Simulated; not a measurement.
Does KInTe2 in I4/mcm form from In2Te3 and K2Te?

Plane-wave DFT with scalar-relativistic PAW potentials, cutoff 420 eV, Γ-centred meshes chosen by cell and gap, Gaussian smearing with energies taken to zero width. Every cell was relaxed (cell and atoms) in a run of its own, within the symmetry of its start. Functional: PBE.

The ternary relaxed to I4/mcm, 8 atoms in the computed cell, a = 8.815 Å, c = 7.451 Å; sites (symmetry × multiplicity) K 422 × 4, In -42m × 4, Te m.2m × 8.

Total energies hold large constants for each element; a whole number of eV per atom of each element is taken off below, which cancels in a balanced reaction.

```tsv
compound	lowest structure computed	structures tried	V (Å³/atom)	gap on mesh (eV)	E (eV per formula unit, common shift removed)
KInTe2	I4/mcm	1	36.19	1.01	-2.3764
In2Te3	Imm2	3	38.23	0.11	-1.1199
K2Te	Fm-3m	3	46.47	2.14	-2.6345
```

Task: Balance the reaction and work out its energy at 0 K.

Result: The balance is 1/2 In2Te3 + 1/2 K2Te → KInTe2. ΔE = -0.499 eV per formula unit, -125 meV/atom, and the volume changes by -12.4 %. The ternary lies below these binaries, so it can form from them; whether it is stable also hangs on other ternaries and on other oxidation states, which this balance leaves out. Against the elements it is bound by 0.71 eV/atom, 6 times the size of this reaction energy: most of the binding is already in the binaries, and stability is decided by the small rest. A lower form of a binary that wasn't tried would raise the value, and a lower form of the ternary would lower it.

Spin-orbit coupling is left out, which matters for the bands of heavy elements.

Time and hardware: 6 timed runs behind this needed 4.4 s to 11 min of wall time each (median 28 s), on 1 to 2 threads of Arm Neoverse N1 or Intel Xeon Platinum 8375C (Ice Lake), where recorded. Some hosts were shared with other jobs. The program was a development build.
